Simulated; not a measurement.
**MgTe: the effect of functional**

The system is MgTe.

```
CELL_PARAMETERS angstrom
0.00000 2.97240 2.97240
2.97240 0.00000 2.97240
2.97240 2.97240 0.00000
ATOMIC_POSITIONS crystal
Te 0.50000 0.50000 0.50000
Mg 0.00000 0.00000 0.00000
```

The cell comes from a database or a generator and needn't be the stable form of this composition.

Alike in all runs:

- Program: an electronic-structure code
- Task: band structure
- Potentials or basis: all-electron LAPW, scalar-relativistic
- Basis error allowed: 0.001 eV/atom
- k mesh: 8 × 8 × 8
- Occupations: fermi-dirac, width 0.05 eV
- Spin: no spin polarisation

```csv
functional,cutoff,gap on the mesh (eV),pressure (GPa)
LDA,169 eV (chosen from the basis error),?,?
PBEsol,168 eV (chosen from the basis error),0.44,-0.9
r2SCAN,168 eV (chosen from the basis error),1.00,0.1
```

Problem. What does the run with functional LDA give?

Solution. gap on the mesh 0.36 eV; pressure -2.4 GPa.

Caveats: spin-orbit coupling is left out, which moves the levels of the heavy elements.

Wall times with 2 atoms in the input: PBEsol band structure, 6 s; LDA band structure, 6.3 s; r2SCAN band structure, 7.4 s. They ran on one thread of AMD EPYC 7R43 (Zen 3). Each time covers all that its run computed. The hosts were shared, so the times are rough. The program was a development build.
